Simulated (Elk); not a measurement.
## In: Kohn–Sham core eigenvalues

```
In
1.0
     3.36384    0.00000    0.00000
    -1.68192    2.91317    0.00000
     0.00000    0.00000   10.79971
In
4
Direct
  0.00000 0.00000 0.00000
  0.33333 0.66667 0.25000
  0.00000 0.00000 0.50000
  0.66667 0.33333 0.75000
```

Atoms are numbered in the order listed.

The cell is the one relaxed in the Materials Project (mp-1184511), not relaxed further here; entries there can be hypothetical.

All numbers below come from Elk 11.2.3 with local patches, DFT, PBE, all-electron APW+lo, Dirac cores, scalar-relativistic bands.

The runs use a Γ-centred 11×11×3 k mesh, Fermi–Dirac smearing of 0.0544 eV, R·Kmax = 8 on the mean sphere radius, lmax = 10, no spin polarisation; no run of a second program bears this one out, and levels, gaps and moments can depend on Elk's basis and start.

Levels are Kohn–Sham eigenvalues in eV below the Fermi level. Cores are solved by the Dirac equation on point nuclei, without Breit or QED terms; the bands are scalar-relativistic. These are initial-state values: measured binding energies are usually larger (except deep s levels of the heaviest atoms), while splittings and shifts carry over better.

In1 (sphere radius 2.60 bohr, 47.29 e inside): 1s 27733.3, 2s 4148.0, 2p1/2 3867.8, 2p3/2 3657.0, 3s 783.84, 3p1/2 670.82, 3p3/2 632.72, 3d3/2 432.91, 3d5/2 425.10, 4s 115.42
In2 (sphere radius 2.60 bohr, 47.30 e inside): 1s 27733.2, 2s 4147.9, 2p1/2 3867.8, 2p3/2 3656.9, 3s 783.83, 3p1/2 670.81, 3p3/2 632.71, 3d3/2 432.89, 3d5/2 425.09, 4s 115.41

(1) What are the spin–orbit splittings of the core shells of In2?

Shifts from these values (positive: deeper below the Fermi level) under changes of the run:

| change | In1 1s (eV) | In1 4s (eV) | In2 1s (eV) | In2 4s (eV) |
| --- | --- | --- | --- | --- |
| volume scaled by 0.96 | +0.03 | +0.04 | +0.03 | +0.04 |
| volume scaled by 0.99 | +0.01 | +0.01 | +0.01 | +0.01 |
| volume scaled by 1.02 | -0.01 | -0.02 | -0.01 | -0.02 |
| volume scaled by 1.06 | -0.02 | -0.04 | -0.03 | -0.04 |
| volume scaled by 0.94 | +0.05 | +0.07 | +0.05 | +0.07 |
| volume scaled by 0.98 | +0.01 | +0.02 | +0.01 | +0.02 |
| volume scaled by 1.01 | -0.01 | -0.01 | -0.01 | -0.01 |
| volume scaled by 1.04 | -0.02 | -0.03 | -0.02 | -0.03 |

Answers

(1) 2p 210.9 eV, 3p 38.1 eV, 3d 7.8 eV.

Timing: 9 timed runs behind this (inputs of 4 atoms) needed 77 s to 3.2 min of wall time each (median 98 s), on one thread of Arm Neoverse V1 or Arm Neoverse V2. Launch command: `OMP_NUM_THREADS=1 elk`. The hosts were shared with other jobs, which can slow a run.
